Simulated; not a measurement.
# SiTe2: the effect of functional

SiTe2:

```
Te Si
1.0
     3.82564    0.00000    0.00000
    -1.91282    3.31310    0.00000
     0.00000    0.00000    7.12597
Te Si
2 1
Direct
  0.66667 0.33333 0.22659
  0.33333 0.66667 0.77341
  0.00000 0.00000 0.00000
```

The cell comes from a database or a generator and needn't be the stable form of this composition.

The cell isn't the ideal one: volume scaled by 1.02.

Alike in all runs:

```yaml
Program: an electronic-structure code
Task: single point
Potentials_or_basis: built-in PAW
k_mesh: 8 × 8 × 4
Occupations: fermi-dirac, width 0.05 eV
Spin: no spin polarisation
```

```csv
functional,cutoff,pressure (GPa),largest force (eV/Å)
LDA,420 eV (not typed: the program's choice for these potentials),?,?
PBEsol,420 eV (not typed: the program's choice for these potentials),-2.5,0.07
r2SCAN,500 eV (not typed: the program's choice for these potentials),-1.1,0.10
```

Question: What does the run with functional LDA give?

Answer: Pressure -3.5 GPa; largest force 0.15 eV/Å.

Caveats: the PAW data sets come from PBE, with cores solved anew for the run's functional, which leaves a small shift of forces and pressure; this functional lacks dispersion, which binds the layers, so the pressure and a relaxed spacing across them are unreliable (some runs).

Wall times with 3 atoms in the input: PBEsol single point, 2.8 s; LDA single point, 2.8 s; r2SCAN single point, 7.1 s. They ran on one thread of Intel Xeon at 2.3 GHz. Launch command: `dft run input.yaml --threads 1 --pin off --max-ram 3584MiB --backend cpu --events-out ev --progress --plain --runs-dir out`. This isn't a like-for-like benchmark. The hosts were shared, and the program was a development build.
